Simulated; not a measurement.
The computed numbers are results of PBE, scalar-relativistic (collinear spin) in a plane-wave PAW code at 420 eV, 8×8×4 k-mesh, Gaussian smearing of 0.05 eV. The datasets are the program's generated set soft_2.

A compound XZn2As2 has these computed properties.

```yaml
Space_group: P-3m1 (No. 164)
Conventional_cell: a = 4.252 Å, b = 4.252 Å, c = 7.043 Å, α = 90.00°, β = 90.00°, γ = 120.00°
Volume: 22.05 Å³/atom
Band_gap: zero (metallic)
Density_of_states_at_the_Fermi_level: about 0.1 states/(eV·atom)
Magnetic_state: ferromagnetic
Site_spin_moments: X 6.77 μB
Spin_moment_of_the_cell: 6.97 μB
Bader_charges: As -1.11; X 1.32; Zn 0.46 e
f_electrons_orthogonalised_atomic_orbitals: X 6.88
Formation_energy_from_the_elements_0_K_uncorrected: -0.69 eV/atom
Bulk_modulus_Birch–Murnaghan: 56 GPa
Pressure_derivative_B0′: 4.5
```

Sites: As on 2d, X on 1a, Zn on 2d.

Question: Which element is X?
A. Tb
B. Pm
C. Eu
D. Gd

Answer: C. X is Eu, so the compound is EuZn2As2.

The chain of runs began from a structure of the Materials Project database, expanded in volume; all values here are this work's own. Such entries can be computed or ordered models and not known phases.

Without a U the 4f levels of Eu lie too near the Fermi level, so their share of the states there, and what hangs on it, is overstated. No spin–orbit coupling, a notable omission for heavy elements. The run wasn't fully tested for a lower electronic state. Site moments are of spin, integrated over atomic spheres.

Timing: 8 of the runs behind this (inputs of 5 atoms) took 24 to 45 s of wall time each (median 29 s), on 4 threads of Arm Neoverse V2. Launch command: `dft run input.yaml --threads 4 --pin off --max-ram 7168MiB --backend cpu --events-out ev --progress --plain --runs-dir out`. The hosts were shared, so the times are rough. The program was a development build.
